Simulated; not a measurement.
# MnPd (P4/mmm): equation of state

How stiff is MnPd in PBE, and what volume does it want? The cell is scaled to several volumes.

Everything below comes from runs of the program. Logs are shortened: lines on timing, memory, paths and dates and some standing lists are left out, and cuts for length are marked.

### 1 The structure

It takes space group P4/mmm (No. 123, tetragonal). Conventional cell: a = 2.877 Å, b = 2.877 Å, c = 3.585 Å, α = 90.00°, β = 90.00°, γ = 90.00°. Around Pd (site symmetry 4/mmm) lie 8 Mn at 2.71 Å and 4 Pd at 2.88 Å. Mn (site symmetry 4/mmm) has 8 Pd at 2.71 Å and 4 Mn at 2.88 Å as nearest neighbours.

### 2 Single point, PBE, collinear spin, ferromagnetic start, 13.95 Å³/atom (volume scaled by 0.94)

Input file input.yaml:

```yaml
crystal:
  lattice:
    - [2.8182692348, 0.0, 0.0]
    - [0.0, 2.8182692348, 0.0]
    - [0.0, 0.0, 3.5118161997]
  atoms:
    - { symbol: Pd, position: [0.5, 0.5, 0.5] }
    - { symbol: Mn, position: [0.0, 0.0, 0.0], spin: 4.0 }
hamiltonian:
  xc: pbe
  pseudopotentials: { kind: paw }
magnetization:
  spin_polarized: true
kpoints:
  mp_grid: { grid: [9, 9, 8] }
scf:
  occupations: { method: fermi_dirac, width: 0.05 }
output:
  forces: true
  stress: true
  eigenvalues: true
```

Potentials or basis: built-in PAW.

The run is started by

```console
dft run input.yaml --threads 2 --pin off --max-ram 5120MiB --backend cpu --events-out ev --progress --plain --runs-dir out
```

Standard output:

```text
Warning: RAYON_NUM_THREADS=2 ignored (pool sized by the plan → 2); use --threads N
Engine: dft, aarch64-unknown-linux-gnu
Pseudopotentials: kind: paw
Pseudopotential: Pd, paw, valence charge 18, recommended cutoff 420 eV (normal), Pd.paw
Pseudopotential: Mn, paw, valence charge 15, recommended cutoff 420 eV (normal), Mn.paw
Functional definition: PBE
  parameter kappa = 0.804
  parameter beta = 0.06672455060314922
  exchange = pbe_x(kappa = kappa, mu = beta*pi^2/3)
  correlation = pbe_c(beta = beta)
Crystal: 2 atoms, lattice volume = 27.893 Å³
Basis set: ecut = 420 eV, 543 PW (Γ), exchange–correlation on 40×40×48 points (8 copies of the dense FFT grid, shifted against one another)
Bands: 23, of which v1, the nominal top of the filled ones, is band 17 counted from 1 (16 counted from 0)
Symmetry: 16 space group operations
Space group: P4/mmm (ITA 123), of the structure as read, at distance tolerance 3.0e-5 Å
Magnetic group: BNS 123.339 (UNI 999), of the structure as read, at distance tolerance 3.0e-5 Å
k-points: 75 of 648
Non-local potential: Pd, projectors of the file, l = 0: 2, l = 1: 2, l = 2: 2, l = 3: 1
Non-local potential: Mn, projectors of the file, l = 0: 3, l = 1: 2, l = 2: 3, l = 3: 1
PAW form: soft (Blöchl's): semilocal exchange-correlation on the pseudo side does not see the compensation charge
PAW one-centre angular grid: Pd, 590 points (default); XC on 64 Gauss nodes
PAW one-centre angular grid: Mn, 590 points (default); XC on 64 Gauss nodes
Initial density: superposition of atomic densities (chi_scale 0.1, normalization cell)
Starting moments: Σ|m| = 4 μB on 1 of 2 sites
Initial wavefunctions: pseudopotential atomic-orbital guess
Functional: x = pbe(κ = 0.804, μ = 0.2195149727645171), c = pbe(β = 0.06672455060314922)
SCF iter   1: F=—  HF=-10873.678735 eV  |F-HF|=—  |Δ(HF+E_count)|=         —  Δρ=1.43e-1 (↑1.05e-1 ↓1.43e-1)  dr2=2.25e1  dr2_m=4.56e-1  M=3.226 μB ∫|m|=3.304 μB  β_m=0.30  ethr=3.10e-3  ⟨swp⟩=5.0  Hψ=13183  notcnv=0
Mixer restart at iter 1: flushing history
preconditioner: auto → none  [metal: Δε(μ)=0.026 eV  Ē_g=8.618 eV  σ=0.050 eV  W_gap=0.13  n_scr=6 (ndim 8)  ℏωp=29.0 eV  f_vac=0.000  D(μ)=3.04/eV (n_scr^D=36)  sad-step TF]
SCF iter   2: F=—  HF=-10872.128124 eV  |F-HF|=—  |Δ(HF+E_count)|=    1.55e0  Δρ=5.69e-2 (↑2.68e-2 ↓5.69e-2)  dr2=2.64e0  dr2_m=1.06e-1  M=4.024 μB ∫|m|=4.069 μB  β_m=0.36  ethr=3.10e-3  ⟨swp⟩=2.9  Hψ=7789  notcnv=0  defer=112
SCF iter   3: F=—  HF=-10871.902474 eV  |F-HF|=—  |Δ(HF+E_count)|=   2.26e-1  Δρ=2.71e-2 (↑2.71e-2 ↓2.26e-2)  dr2=8.54e-2  dr2_m=1.11e-1  M=4.251 μB ∫|m|=4.308 μB  β_m=0.54  ethr=3.10e-3  ⟨swp⟩=2.3  Hψ=6068  notcnv=0  defer=146
SCF iter   4: F=—  HF=-10871.941766 eV  |F-HF|=—  |Δ(HF+E_count)|=         —  Δρ=1.53e-2 (↑1.45e-2 ↓1.53e-2)  dr2=1.82e-1  dr2_m=1.10e-2  M=4.258 μB ∫|m|=4.327 μB  β_m=0.54  ethr=2.59e-4  ⟨swp⟩=2.8  Hψ=7435  notcnv=0  defer=168
Mixer restart at iter 4: flushing history
SCF iter   5: F=—  HF=-10871.966093 eV  |F-HF|=—  |Δ(HF+E_count)|=   2.43e-2  Δρ=2.62e-2 (↑2.62e-2 ↓1.09e-2)  dr2=2.90e-1  dr2_m=3.23e-2  M=4.301 μB ∫|m|=4.386 μB  β_m=0.36  ethr=2.59e-4  ⟨swp⟩=3.1  Hψ=7945  notcnv=0  defer=175
SCF iter   6: F=—  HF=-10871.910109 eV  |F-HF|=—  |Δ(HF+E_count)|=   5.60e-2  Δρ=8.31e-3 (↑8.31e-3 ↓4.80e-3)  dr2=4.44e-3  dr2_m=1.02e-2  M=4.293 μB ∫|m|=4.374 μB  β_m=0.70  ethr=2.59e-4  ⟨swp⟩=3.1  Hψ=6959  notcnv=0  defer=169
SCF iter   7: F=—  HF=-10871.915678 eV  |F-HF|=—  |Δ(HF+E_count)|=   5.57e-3  Δρ=4.73e-3 (↑4.03e-3 ↓4.73e-3)  dr2=2.01e-2  dr2_m=6.12e-4  M=4.286 μB ∫|m|=4.375 μB  β_m=0.70  ethr=1.35e-5  ⟨swp⟩=2.0  Hψ=7154  notcnv=0  defer=168
SCF iter   8: F=—  HF=-10871.910844 eV  |F-HF|=—  |Δ(HF+E_count)|=   4.83e-3  Δρ=6.04e-4 (↑2.64e-4 ↓6.04e-4)  dr2=3.86e-5  dr2_m=4.54e-5  M=4.295 μB ∫|m|=4.384 μB  β_m=0.63  ethr=1.35e-5  ⟨swp⟩=2.0  Hψ=6857  notcnv=0  defer=168
SCF iter   9: F=—  HF=-10871.910813 eV  |F-HF|=—  |Δ(HF+E_count)|=   3.08e-5  Δρ=1.88e-4 (↑1.88e-4 ↓1.06e-4)  dr2=4.22e-6  dr2_m=4.94e-6  M=4.294 μB ∫|m|=4.384 μB  β_m=0.82  ethr=1.17e-7  ⟨swp⟩=1.6  Hψ=4594  notcnv=0  defer=168
SCF iter  10: F=—  HF=-10871.910816 eV  |F-HF|=—  |Δ(HF+E_count)|=   2.72e-6  Δρ=5.80e-5 (↑5.80e-5 ↓1.86e-5)  dr2=1.11e-6  dr2_m=2.36e-7  M=4.294 μB ∫|m|=4.384 μB  β_m=0.72  ethr=1.28e-8  ⟨swp⟩=2.0  Hψ=4768  notcnv=0  defer=168
SCF iter  11: F=—  HF=-10871.910816 eV  |F-HF|=—  |Δ(HF+E_count)|=   2.37e-9  Δρ=1.96e-5 (↑1.96e-5 ↓1.02e-5)  dr2=2.06e-7  dr2_m=2.00e-8  M=4.294 μB ∫|m|=4.384 μB  β_m=0.86  ethr=3.37e-9  ⟨swp⟩=1.3  Hψ=3501  notcnv=0  defer=168
SCF iter  12: F=—  HF=-10871.910816 eV  |F-HF|=—  |Δ(HF+E_count)|=   1.95e-8  Δρ=2.76e-6 (↑2.51e-6 ↓2.76e-6)  dr2=6.82e-9  dr2_m=3.10e-10  M=4.294 μB ∫|m|=4.384 μB  β_m=0.81  ethr=6.25e-10  ⟨swp⟩=1.9  Hψ=4111  notcnv=0  defer=168
SCF iter  13: F=-10871.910816 eV  HF=-10871.910816 eV  |F-HF|=1.85e-9  |Δ(HF+E_count)|=  4.44e-10  Δρ=1.62e-6 (↑6.49e-7 ↓1.62e-6)  dr2=2.04e-9  dr2_m=7.19e-11  M=4.294 μB ∫|m|=4.384 μB  ethr=2.07e-11  ⟨swp⟩=5.0  Hψ=11855  notcnv=0
SCF 1 converged in 13 iterations: F = -10871.910816 eV  dr2 = 2.04e-9
SCF converged after 13 iterations
Magnetization: 4.2942 μB (18.6471 up, 14.3529 down)
Absolute magnetization: 4.3842 μB (∫|ρ↑−ρ↓|, with the PAW one-centre terms)
Spin contamination: 0.0883 ħ² per cell (⟨S²⟩ above its minimum at these occupations)
Per-site moments (μB) at R_I (Å): [(0.38195336534536073, 1.0956153750708506), (3.7969407010512004, 1.0956153750708506)]
Free energy (F): -10871.910816 eV
Harris-Foulkes:  -10871.910816 eV  (|F-HF|=1.85e-9)
Internal energy: -10871.902699 eV  (E = F + TS)
E sigma→0 (E₀):  -10871.906757 eV
Entropy (-TS):   -0.008117 eV (-4.058 meV/atom)
Fermi energy:    18.794290 eV
--- Per-component energies (eV) ---
  E_band       = -349.234660
  E_kinetic    = 817.180889
  E_local      = -3545.328033  (includes V_loc(G=0)·N_el)
  E_nonlocal   = 464.268099
  E_hartree    = 1452.620812
  E_xc         = -282.546985
  E_vxc        = -357.385709  (∫ρ·V_xc dr)
  E_paw        = -5053.767424  (= ΣΔE_a)
  E_vpaw       = -633.212142  (= ΣTr[D̂ρ^β])
  E_aug_tail   = 0.000232  (compensation charges beyond the density's cutoff)
  E_ewald      = -4724.330289
  E_smearing   = -0.008117  (= −TS)
  E_closure    = 0.000000  (closes the sum)
  Σ components = -10871.910816   (vs F -10871.910816, Δ=0.00e0)
--- Forces (eV/Å), atoms counted from 1 ---
  atom   1  Pd     0.00000000    -0.00000000    -0.00000000
  atom   2  Mn    -0.00000000     0.00000000     0.00000000
  max |Σ_I F_I| component: 8.36e-29 eV/Å
--- Stress (GPa, compression-positive) ---
       15.059358      -0.000000      -0.000000
       -0.000000      15.059358      -0.000000
       -0.000000      -0.000000      10.525130
  P = ⅓ Tr σ = 13.5479 GPa (135.479 kbar)
--- Band table (eV; the first three rows and the last of 150) ---
  k-point 0 ↑: bands = ["-66.1435", "-62.2405", "-31.9215", "-31.7912", "-31.7912", "-30.9413", "-30.9257", "-30.9257", "10.4969", "12.9780", "13.1944", "15.3879", "15.3879", "16.2698", "16.4951", "17.3761", "18.0733", "18.3785", "18.3785", "22.7803", "29.5304", "29.5304", "30.2485"]
  k-point 1 ↑: bands = ["-66.1433", "-62.2405", "-31.9182", "-31.7894", "-31.7894", "-30.9480", "-30.9275", "-30.9275", "10.7206", "13.0727", "13.2782", "15.4505", "15.4505", "16.1502", "16.5486", "17.3094", "18.0097", "18.1917", "18.1917", "21.7597", "29.9648", "29.9648", "31.4467"]
  k-point 2 ↑: bands = ["-66.1430", "-62.2407", "-31.9102", "-31.7850", "-31.7850", "-30.9644", "-30.9319", "-30.9319", "11.3601", "13.3059", "13.5139", "15.6369", "15.6369", "15.8289", "16.7018", "17.1280", "17.7261", "17.7261", "17.8323", "19.7979", "31.1617", "31.1617", "33.7238"]
  k-point 74 ↓: bands = ["-65.7689", "-58.0683", "-31.5794", "-31.5787", "-31.5157", "-26.9750", "-26.9745", "-26.8799", "13.9799", "14.5295", "14.5943", "17.1458", "17.4572", "17.6340", "18.0246", "18.8285", "21.0752", "21.8124", "26.2042", "26.2070", "27.5621", "27.6536", "28.7702"]
```

It took 3.5 s on 2 threads of Arm Neoverse V2, shared host; peak memory 0.37 GiB.

What came out:

- Free energy: -10871.9108 eV
- Pressure: 13.5 GPa
- Band gap on the k mesh: none (metal or under the smearing width)
- Net moment: 4.29 μB per cell
- Absolute moment: 4.38 μB per cell
- Site moments: Pd +0.38; Mn +3.80 μB

### 3 Single point, PBE, collinear spin, ferromagnetic start, 14.24 Å³/atom (volume scaled by 0.96)

Changes to input.yaml since step 2:

```diff
@@ -2,5 +2,5 @@
   lattice:
-    - [2.8182692348, 0.0, 0.0]
-    - [0.0, 2.8182692348, 0.0]
-    - [0.0, 0.0, 3.5118161997]
+    - [2.8381168551, 0.0, 0.0]
+    - [0.0, 2.8381168551, 0.0]
+    - [0.0, 0.0, 3.5365481146]
   atoms:
```

Potentials or basis: built-in PAW.

The run is started by

```console
dft run input.yaml --threads 2 --pin off --max-ram 5120MiB --backend cpu --events-out ev --progress --plain --runs-dir out
```

It took 3.3 s on 2 threads of Arm Neoverse V2, shared host; peak memory 0.37 GiB.

The run converged. Its results:

```yaml
Free_energy: -10871.9538 eV
Pressure: 9.7 GPa
Band_gap_on_the_k_mesh: none (metal or under the smearing width)
Net_moment: 4.33 μB per cell
Absolute_moment: 4.42 μB per cell
Site_moments: Pd +0.38; Mn +3.84 μB
```

### 4 Single point, PBE, collinear spin, ferromagnetic start, 14.54 Å³/atom (volume scaled by 0.98)

Changes to input.yaml since step 3:

```diff
@@ -2,5 +2,5 @@
   lattice:
-    - [2.8381168551, 0.0, 0.0]
-    - [0.0, 2.8381168551, 0.0]
-    - [0.0, 0.0, 3.5365481146]
+    - [2.8576906934, 0.0, 0.0]
+    - [0.0, 2.8576906934, 0.0]
+    - [0.0, 0.0, 3.5609388723]
   atoms:
@@ -21 +21,5 @@
   eigenvalues: true
+  write_density: true
+  write_potential: true
+  elf: true
+  volumetric_format: npy
```

The run is started by

```console
dft run input.yaml --threads 2 --pin off --max-ram 5120MiB --backend cpu --events-out ev --progress --plain --runs-dir out
```

It took 4 s on 2 threads of Arm Neoverse V2, shared host; peak memory 0.38 GiB.

It converged, with:

```
Free energy            : -10871.9831 eV
Pressure               : 6.2 GPa
Band gap on the k mesh : none (metal or under the smearing width)
Net moment             : 4.36 μB per cell
Absolute moment        : 4.45 μB per cell
Site moments           : Pd +0.37; Mn +3.88 μB
```

### 5 Single point, PBE, collinear spin, ferromagnetic start, 14.84 Å³/atom

Changes to input.yaml since step 4:

```diff
@@ -2,5 +2,5 @@
   lattice:
-    - [2.8576906934, 0.0, 0.0]
-    - [0.0, 2.8576906934, 0.0]
-    - [0.0, 0.0, 3.5609388723]
+    - [2.877, 0.0, 0.0]
+    - [0.0, 2.877, 0.0]
+    - [0.0, 0.0, 3.585]
   atoms:
@@ -21,5 +21 @@
   eigenvalues: true
-  write_density: true
-  write_potential: true
-  elf: true
-  volumetric_format: npy
```

The run is started by

```console
dft run input.yaml --threads 2 --pin off --max-ram 5120MiB --backend cpu --events-out ev --progress --plain --runs-dir out
```

Wall time 3.9 s (2 threads of Arm Neoverse V2, shared host); peak memory 0.38 GiB.

The run converged. Its results:

* Free energy: -10872.0002 eV
* Pressure: 3.1 GPa
* Band gap on the k mesh: none (metal or under the smearing width)
* Net moment: 4.38 μB per cell
* Absolute moment: 4.47 μB per cell
* Site moments: Pd +0.36; Mn +3.91 μB

### 6 Single point, PBE, collinear spin, ferromagnetic start, 15.13 Å³/atom (volume scaled by 1.02)

Changes to input.yaml since step 5:

```diff
@@ -2,5 +2,5 @@
   lattice:
-    - [2.877, 0.0, 0.0]
-    - [0.0, 2.877, 0.0]
-    - [0.0, 0.0, 3.585]
+    - [2.8960535354, 0.0, 0.0]
+    - [0.0, 2.8960535354, 0.0]
+    - [0.0, 0.0, 3.6087424138]
   atoms:
```

Potentials or basis: built-in PAW.

The run is started by

```console
dft run input.yaml --threads 2 --pin off --max-ram 5120MiB --backend cpu --events-out ev --progress --plain --runs-dir out
```

It took 3.6 s on 2 threads of Arm Neoverse V2, shared host; peak memory 0.37 GiB.

The run converged. Its results:

```
Free energy            : -10872.0063 eV
Pressure               : 0.3 GPa
Band gap on the k mesh : none (metal or under the smearing width)
Net moment             : 4.40 μB per cell
Absolute moment        : 4.50 μB per cell
Site moments           : Pd +0.35; Mn +3.94 μB
```

### 7 Single point, PBE, collinear spin, ferromagnetic start, 15.43 Å³/atom (volume scaled by 1.04)

Changes to input.yaml since step 6:

```diff
@@ -2,5 +2,5 @@
   lattice:
-    - [2.8960535354, 0.0, 0.0]
-    - [0.0, 2.8960535354, 0.0]
-    - [0.0, 0.0, 3.6087424138]
+    - [2.9148596048, 0.0, 0.0]
+    - [0.0, 2.9148596048, 0.0]
+    - [0.0, 0.0, 3.6321764627]
   atoms:
```

Potentials or basis: built-in PAW.

The run is started by

```console
dft run input.yaml --threads 2 --pin off --max-ram 5120MiB --backend cpu --events-out ev --progress --plain --runs-dir out
```

Standard output:

```text
Warning: RAYON_NUM_THREADS=2 ignored (pool sized by the plan → 2); use --threads N
[... 9 set-up lines as earlier in the session ...]
Crystal: 2 atoms, lattice volume = 30.860 Å³
Basis set: ecut = 420 eV, 593 PW (Γ), exchange–correlation on 40×40×50 points (8 copies of the dense FFT grid, shifted against one another)
Bands: 23, of which v1, the nominal top of the filled ones, is band 17 counted from 1 (16 counted from 0)
[... 1 set-up line as earlier in the session ...]
Space group: P4/mmm (ITA 123), of the structure as read, at distance tolerance 3.1e-5 Å
Magnetic group: BNS 123.339 (UNI 999), of the structure as read, at distance tolerance 3.1e-5 Å
k-points: 75 of 648
[... 6 set-up lines as earlier in the session ...]
[... 25 lines left out ...]
Free energy (F): -10872.002611 eV
Harris-Foulkes:  -10872.002611 eV  (|F-HF|=1.13e-10)
Internal energy: -10871.996367 eV  (E = F + TS)
E sigma→0 (E₀):  -10871.999489 eV
Entropy (-TS):   -0.006243 eV (-3.122 meV/atom)
Fermi energy:    16.556314 eV
--- Per-component energies (eV) ---
  E_band       = -416.199131
  E_kinetic    = 812.883445
  E_local      = -3789.410210  (includes V_loc(G=0)·N_el)
  E_nonlocal   = 465.278748
  E_hartree    = 1541.973114
  E_xc         = -280.544641
  E_vxc        = -354.645754  (∫ρ·V_xc dr)
  E_paw        = -5054.397942  (= ΣΔE_a)
  E_vpaw       = -634.252513  (= ΣTr[D̂ρ^β])
  E_aug_tail   = 0.000193  (compensation charges beyond the density's cutoff)
  E_ewald      = -4567.779075
  E_smearing   = -0.006243  (= −TS)
  E_closure    = 0.000000  (closes the sum)
  Σ components = -10872.002611   (vs F -10872.002611, Δ=0.00e0)
--- Forces (eV/Å), atoms counted from 1 ---
  atom   1  Pd     0.00000000    -0.00000000    -0.00000000
  atom   2  Mn    -0.00000000     0.00000000     0.00000000
  max |Σ_I F_I| component: 7.99e-29 eV/Å
--- Stress (GPa, compression-positive) ---
       -0.514800      -0.000000      -0.000000
       -0.000000      -0.514800      -0.000000
       -0.000000      -0.000000      -5.642458
  P = ⅓ Tr σ = -2.2240 GPa (-22.240 kbar)
--- Band table (eV; the first three rows and the last of 150) ---
  k-point 0 ↑: bands = ["-68.0411", "-64.5979", "-33.8200", "-33.7073", "-33.7073", "-33.2932", "-33.2932", "-33.2873", "8.8602", "11.4002", "11.6012", "13.4324", "13.4324", "14.1159", "14.3697", "15.0671", "15.6935", "15.9360", "15.9360", "20.2833", "26.6221", "26.6221", "26.9127"]
  k-point 1 ↑: bands = ["-68.0410", "-64.5979", "-33.8165", "-33.7054", "-33.7054", "-33.2951", "-33.2951", "-33.2930", "9.0660", "11.4783", "11.6778", "13.4889", "13.4889", "14.0135", "14.4163", "15.0103", "15.6394", "15.7777", "15.7777", "19.2771", "27.0087", "27.0087", "28.1419"]
  k-point 2 ↑: bands = ["-68.0408", "-64.5980", "-33.8077", "-33.7007", "-33.7007", "-33.3069", "-33.2997", "-33.2997", "9.6587", "11.6635", "11.8959", "13.6590", "13.6590", "13.7335", "14.5503", "14.8572", "15.3766", "15.3766", "15.4874", "17.4001", "28.0839", "28.0839", "30.5344"]
  k-point 74 ↓: bands = ["-67.7117", "-60.2815", "-33.4817", "-33.4813", "-33.4569", "-29.1571", "-29.1569", "-29.0813", "12.3599", "12.7899", "12.8501", "15.0673", "15.5779", "15.6019", "16.0740", "16.6802", "18.8044", "19.4340", "23.3157", "23.3821", "24.6753", "24.7085", "25.7159"]
```

Run time: 3.6 s. Hardware: 2 threads of Arm Neoverse V2, shared host; peak memory 0.37 GiB.

What came out:

```yaml
Free_energy: -10872.0026 eV
Pressure: -2.2 GPa
Band_gap_on_the_k_mesh: none (metal or under the smearing width)
Net_moment: 4.42 μB per cell
Absolute_moment: 4.52 μB per cell
Site_moments: Pd +0.34; Mn +3.97 μB
```

### 8 Single point, PBE, collinear spin, ferromagnetic start, 15.73 Å³/atom (volume scaled by 1.06)

Changes to input.yaml since step 7:

```diff
@@ -2,5 +2,5 @@
   lattice:
-    - [2.9148596048, 0.0, 0.0]
-    - [0.0, 2.9148596048, 0.0]
-    - [0.0, 0.0, 3.6321764627]
+    - [2.9334260901, 0.0, 0.0]
+    - [0.0, 2.9334260901, 0.0]
+    - [0.0, 0.0, 3.6553119684]
   atoms:
```

The run is started by

```console
dft run input.yaml --threads 2 --pin off --max-ram 5120MiB --backend cpu --events-out ev --progress --plain --runs-dir out
```

It took 3.5 s on 2 threads of Arm Neoverse V2, shared host; peak memory 0.37 GiB.

The run converged. Its results:

| Property | Result |
| --- | --- |
| Free energy | -10871.9902 eV |
| Pressure | -4.5 GPa |
| Band gap on the k mesh | none (metal or under the smearing width) |
| Net moment | 4.43 μB per cell |
| Absolute moment | 4.53 μB per cell |
| Site moments | Pd +0.33; Mn +4.00 μB |

### 9 Equation of state, PBE, collinear spin, ferromagnetic start

Potentials or basis: built-in PAW.

No new run: the results of the series are fitted here.

Results:

- Equilibrium volume: 15.17 Å³/atom
- Bulk modulus at fixed shape and positions: 134 GPa
- Pressure derivative of the bulk modulus: 4.6

Energy against volume, from the lowest point:
```csv
volume (Å³/atom),energy (meV/atom)
13.947,47.74
14.243,26.27
14.540,11.60
14.837,3.06
15.133,0.00
15.430,1.84
15.727,8.07
```

Caveat: the cell was scaled at fixed shape and fractional positions, which overstates the stiffness of a crystal with free parameters, most of all of layers and chains.
